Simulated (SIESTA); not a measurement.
Crystal: TePd.

```
CELL_PARAMETERS angstrom
4.15210 0.00000 0.00000
-2.07605 3.59582 0.00000
0.00000 0.00000 5.67190
ATOMIC_POSITIONS crystal
Te 0.66667 0.33333 0.75000
Te 0.33333 0.66667 0.25000
Pd 0.00000 0.00000 0.50000
Pd 0.00000 0.00000 0.00000
```

```yaml
Program: SIESTA 5.4.2
Task: single point
Functional: PBE
Potentials_or_basis: PseudoDojo 0.4 standard (PBE files)
Basis: DZP (energy shift 0.003 Ry; two zetas on semicore shells)
Grid_cutoff: 800 Ry
Energy_shift: 0.003 Ry
k_mesh: 7 × 7 × 5
Occupations: fermi-dirac, width 0.05 eV
Spin: no spin polarisation
```

On this cell: pressure 7.2 GPa; largest force under 0.003 eV/Å; band gap on the k mesh none (metal or under the smearing width).

The same run follows on a disturbed copy (atoms moved at random, drawn with an rms of 0.05 Å):

```
Te Pd
1.0
     4.15210    0.00000    0.00000
    -2.07605    3.59582    0.00000
     0.00000    0.00000    5.67190
Te Pd
2 2
Direct
  0.66944 0.33727 0.74893
  0.33547 0.66746 0.24351
  0.01528 0.01172 0.50876
  0.98641 0.00465 0.00052
```

Problem. What changes?

Solution. The energy (extrapolated to zero smearing) moves by +8.8 meV/atom; pressure 7.3 GPa; largest force 0.579 eV/Å; band gap on the k mesh none (metal or under the smearing width).

Forces on the atoms (eV/Å):
```
Te  -0.058  0.104  0.064
Te  -0.191  0.121  0.308
Pd  -0.100 -0.165 -0.546
Pd   0.348 -0.061  0.173
```

Stress tensor (GPa, compression positive):
```
 7.50  0.28  0.05
 0.28  7.41 -0.06
 0.05 -0.06  7.04
```

Caveats: the basis of atomic orbitals isn't converged, which shifts pressures, moduli and gaps.

Cost: two timed runs behind this (PBE single point; inputs of 4 atoms) took 1.7 min of wall time each, on one thread of Arm Neoverse V1. Launch command of the longer: `siesta < TePd.fdf > TePd.out 2>&1`. The hosts were shared with other jobs, which can slow a run.
